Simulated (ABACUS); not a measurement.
Crystal: NbRu.

```xyz
2
Lattice="3.0000 0.0000 0.0000 0.0000 3.0000 0.0000 0.0000 0.0000 3.3800" Properties=species:S:1:pos:R:3 pbc="T T T"
Ru    1.5000    1.5000    1.6900
Nb    0.0000    0.0000    0.0000
```

- Program: ABACUS 3.10.1
- Task: single point
- Functional: PBE
- Potentials or basis: PseudoDojo NC SR 0.4.1 PBE standard
- Cutoff: 1143 eV
- Density cutoff: 4572 eV
- Basis: plane waves
- k mesh: 9 × 9 × 8
- Occupations: fermi-dirac, width 0.05 eV
- Spin: no spin polarisation

On this cell: pressure 13.3 GPa; largest force under 0.003 eV/Å; band gap on the k mesh none (metal or under the smearing width).

The same run follows on a disturbed copy (atoms moved at random, drawn with an rms of 0.05 Å):

```
Ru Nb
1.0
     3.00000    0.00000    0.00000
     0.00000    3.00000    0.00000
     0.00000    0.00000    3.38000
Ru Nb
1 1
Direct
  0.49761 0.51163 0.51026
  0.98821 0.99685 0.99057
```

Q: What does the disturbed cell give?

A: The energy (extrapolated to zero smearing) moves by +8.8 meV/atom; pressure 13.9 GPa; largest force 0.418 eV/Å; band gap on the k mesh none (metal or under the smearing width).

Forces in eV/Å, atoms in the order of the input:
```
Ru  -0.152 -0.236 -0.310
Nb   0.152  0.236  0.310
```

Stress tensor (GPa, compression positive):
```
14.77  0.05  0.04
 0.05 14.55  0.07
 0.04  0.07 12.48
```

Timing: of two timed runs behind this (PBE single point; inputs of 2 atoms), the shorter took 23 s of wall time and the longer 96 s, on 4 MPI ranks of Intel Xeon Platinum 8488C (Sapphire Rapids). Launch command: `OMP_NUM_THREADS=1 mpirun -np 4 abacus > log`. The hosts were shared with other jobs, which can slow a run.
